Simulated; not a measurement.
# In2O3 with Ti replacing In — gradients around a point defect

Defect: Ti replacing In, cell charge +1, 40 atoms; a supercell of In2O3 (corundum type, R-3c) built from a computed structure from the Materials Project (it need not be an observed phase), with the ions relaxed around the defect (PBE).

Space group R3:H (No. 146); a = 11.0324, c = 14.5911 Å, γ = 120.00°.

```csv
site,Wyckoff,site symmetry,x,y,z
Ti,3a,3.,0.0000,0.0000,0.6439
In2,9b,1,0.8342,0.1668,0.3089
In5,3a,3.,0.0000,0.0000,0.8596
In6,9b,1,0.8353,0.1655,0.5244
In9,3a,3.,0.0000,0.0000,0.3581
In10,9b,1,0.1663,0.8339,0.6917
In13,3a,3.,0.0000,0.0000,0.1430
In14,9b,1,0.1709,0.8338,0.4735
O17,9b,1,0.8319,0.8144,0.4163
O18,9b,1,0.3311,0.3144,0.4177
O19,9b,1,0.8337,0.3145,0.4164
O20,9b,1,0.0007,0.1416,0.7465
O29,9b,1,0.1487,0.1613,0.5881
O30,9b,1,0.6660,0.6874,0.5821
O31,9b,1,0.1640,0.6873,0.5826
O32,9b,1,0.0026,0.8517,0.2504
```

One atom of each set is listed; the run and its k-mesh use a cell of 40 atoms with edges of 8.01, 8.01, 8.01 Å.

The numbers come from a DFT calculation (PBE, plane waves and PAW, scalar-relativistic, 420 eV cutoff, Γ-centred 3×3×3 k-points, Fermi–Dirac smearing 0.01 eV, cell charge +1).

V_zz is the principal component of the electric field gradient with the largest magnitude, η = (V_xx − V_yy)/V_zz and C_Q = eQV_zz/h.

Moments used: Q(47Ti) = 302.0 mb; Q(17O) = -25.58 mb; Q(115In) = 772.0 mb.

The last gradient column comes from a run on the pure host: its own cell of 10 atoms at the same lattice, PBE, 6×6×6 k-points, ions relaxed with PBE. Small differences can come from the two k-meshes. Its pressure is 5 GPa.

(1) What gradients do the nuclei at and around the defect feel?

## Answers

(1) The run is not spin-polarised.

```json
{"site": "Ti", "atoms alike": "1", "distance (Å)": "0.00", "V_zz (10²¹ V/m²)": "3.05", "η": "0.00", "C_Q (MHz)": "22.3", "V_zz (η) in the pure host": "In 4.64 (0.00)"}
{"site": "O29", "atoms alike": "3", "distance (Å)": "1.90", "V_zz (10²¹ V/m²)": "3.15", "η": "0.74", "C_Q (MHz)": "-1.95", "V_zz (η) in the pure host": "-4.52 (0.55)"}
{"site": "O20", "atoms alike": "3", "distance (Å)": "2.16", "V_zz (10²¹ V/m²)": "-4.47", "η": "0.31", "C_Q (MHz)": "2.76", "V_zz (η) in the pure host": "-4.52 (0.55)"}
{"site": "In5", "atoms alike": "1", "distance (Å)": "3.15", "V_zz (10²¹ V/m²)": "3.85", "η": "0.00", "C_Q (MHz)": "71.8", "V_zz (η) in the pure host": "4.64 (0.00)"}
{"site": "In10", "atoms alike": "3", "distance (Å)": "3.25", "V_zz (10²¹ V/m²)": "5.67", "η": "0.30", "C_Q (MHz)": "106", "V_zz (η) in the pure host": "4.64 (0.00)"}
{"site": "In6", "atoms alike": "3", "distance (Å)": "3.60", "V_zz (10²¹ V/m²)": "5.10", "η": "0.89", "C_Q (MHz)": "95.1", "V_zz (η) in the pure host": "4.64 (0.00)"}
{"site": "O30", "atoms alike": "3", "distance (Å)": "3.69", "V_zz (10²¹ V/m²)": "-4.19", "η": "0.51", "C_Q (MHz)": "2.59", "V_zz (η) in the pure host": "-4.52 (0.55)"}
{"site": "O17", "atoms alike": "3", "distance (Å)": "3.86", "V_zz (10²¹ V/m²)": "-4.54", "η": "0.66", "C_Q (MHz)": "2.81", "V_zz (η) in the pure host": "-4.52 (0.55)"}
{"site": "In14", "atoms alike": "3", "distance (Å)": "3.95", "V_zz (10²¹ V/m²)": "8.70", "η": "0.32", "C_Q (MHz)": "162", "V_zz (η) in the pure host": "4.64 (0.00)"}
{"site": "In9", "atoms alike": "1", "distance (Å)": "4.17", "V_zz (10²¹ V/m²)": "5.10", "η": "0.00", "C_Q (MHz)": "95.2", "V_zz (η) in the pure host": "4.64 (0.00)"}
{"site": "O18", "atoms alike": "3", "distance (Å)": "4.18", "V_zz (10²¹ V/m²)": "-5.13", "η": "0.62", "C_Q (MHz)": "3.17", "V_zz (η) in the pure host": "-4.52 (0.55)"}
{"site": "O31", "atoms alike": "3", "distance (Å)": "4.44", "V_zz (10²¹ V/m²)": "-4.84", "η": "0.38", "C_Q (MHz)": "2.99", "V_zz (η) in the pure host": "-4.52 (0.55)"}
{"site": "O19", "atoms alike": "3", "distance (Å)": "5.14", "V_zz (10²¹ V/m²)": "-4.44", "η": "0.54", "C_Q (MHz)": "2.75", "V_zz (η) in the pure host": "-4.52 (0.55)"}
{"site": "In13", "atoms alike": "1", "distance (Å)": "6.81", "V_zz (10²¹ V/m²)": "4.45", "η": "0.00", "C_Q (MHz)": "83.0", "V_zz (η) in the pure host": "4.64 (0.00)"}
```

The nearest sites are listed, then the nearest (where missing) and the farthest of each element: 14 of 16 sites, with |V_zz| up to 4.91 on the others.

Against the pure host, among the host's own atoms, the gradient tensor moves most on In14 at 3.95 Å, by 7.03 along its most changed direction (V_zz from 4.64 to 8.70); on In13, the farthest listed (6.81 Å), it moves by 0.19. On O29 the largest value lies along another axis than in the host, so the two V_zz can't be compared directly.

The impurity has 6 O at 1.90–2.16 Å.

The defect repeats with the cell of 40 atoms, so it feels its images. In14, O31, O19 and In13 lie about as near to a second image as to the first, so V_zz and η there (zeros too) aren't those beside a lone defect. The relaxation keeps the site symmetry 3 of the start, so the impurity can move only along its axis; a start off the site could end lower. A uniform background compensates the cell's charge. Without spin–orbit coupling (the program notes it for In) the gradients can shift by some per cent, and by up to a factor of two, as the program warns. Where η is near 1 the sign of V_zz means little.

The relaxation (6 steps) took 10 min of wall time (10 min of CPU time) and 1.3 GiB at its peak, on 1 thread of Arm Neoverse V1 (aarch64; 8 cores open to the job, memory cap 3.0 GiB, no GPU), a shared host with a load of 0.6 a core.
